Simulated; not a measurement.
Crystal: PdPt.

```
CELL_PARAMETERS angstrom
1.38340 0.79871 4.56037
-1.38340 0.79871 4.56037
0.00000 -1.59741 4.56037
ATOMIC_POSITIONS crystal
Pt 0.50000 0.50000 0.50000
Pd 0.00000 0.00000 0.00000
```

The cell comes from a database or a generator and needn't be the stable form of this composition.

```yaml
Program: an electronic-structure code
Task: relaxation of cell and atoms
Functional: LDA
Potentials_or_basis: built-in PAW
Cutoff: "420 eV (not typed: the program's choice for these potentials)"
k_mesh: 11 × 11 × 11
Occupations: fermi-dirac, width 0.05 eV
Spin: no spin polarisation
```

At the start: volume 15.12 Å³/atom.

Problem. Where does the relaxation end?

Solution. It ends after 5 steps and the volume is 14.41 Å³/atom (-4.7 %); space group R-3m (No. 166, to 0.05 Å).

Step by step:
```tsv
step	energy change (eV)	largest force (eV/Å)	volume (Å³)
1	0.0000	0.0000	30.23
2	-0.0522	0.0000	29.03
3	-0.0537	0.0000	28.79
4	-0.0538	0.0000	28.82
5	-0.0534	0.0000	28.82
```

Final structure:
```
CELL_PARAMETERS angstrom
1.36650 0.78895 4.45539
-1.36650 0.78895 4.45539
0.00000 -1.57790 4.45539
ATOMIC_POSITIONS crystal
Pt 0.50000 0.50000 0.50000
Pd 0.00000 0.00000 0.00000
```

Caveat: the plane-wave basis is chosen anew once the cell has moved, so the energies of steps on either side of that aren't comparable; the PAW data sets come from PBE, with cores solved anew for the run's functional, which leaves a small shift of forces and pressure.

Run time: the LDA cell relaxation behind this (2 atoms in its input) took 16 s (wall time) on 2 threads of Arm Neoverse V2, with a peak memory of 0.38 GiB. Launch command: `dft run input.yaml --threads 2 --pin off --max-ram 5632MiB --backend cpu --events-out ev --progress --plain --runs-dir out`. The host was shared with other jobs. The program was a development build.
